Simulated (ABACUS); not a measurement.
The system is NbRu.

```
CELL_PARAMETERS angstrom
3.18400 0.00000 0.00000
0.00000 3.18400 0.00000
0.00000 0.00000 3.18400
ATOMIC_POSITIONS crystal
Ru 0.50000 0.50000 0.50000
Nb 0.00000 0.00000 0.00000
```

Base run:

* Program: ABACUS 3.10.1
* Functional: PBE
* Potentials or basis: PseudoDojo NC SR 0.4.1 PBE standard
* Cutoff: 1143 eV
* Density cutoff: 4572 eV
* Basis: plane waves
* k mesh: 8 × 8 × 8
* Occupations: fermi-dirac, width 0.05 eV
* Spin: no spin polarisation

Its results: band gap on the k mesh none (metal or under the smearing width); pressure -1.7 GPa.

**Question.** The run is repeated on the same cell with these changes: cutoff from 1143 eV to 1361 eV; density cutoff from 4572 eV to 5442 eV; basis from plane waves to DZP LCAO (the cutoffs set its grid). What comes out?

**Answer.** Band gap on the k mesh none (metal or under the smearing width); pressure -1.2 GPa.

Caveats: the atomic orbitals were generated for these runs and aren't a published set (some runs); the basis of atomic orbitals isn't converged, which shifts pressures, moduli and gaps (some runs).

Cost: of two timed runs behind this (PBE single point; inputs of 2 atoms), the shorter took 4 s of wall time and the longer 13 s, on 4 MPI ranks of Intel Xeon 6975P-C (Granite Rapids) or Intel Xeon Platinum 8375C (Ice Lake). Launch command: `OMP_NUM_THREADS=1 mpirun -np 4 abacus > log`. The hosts were shared, so the times are rough.
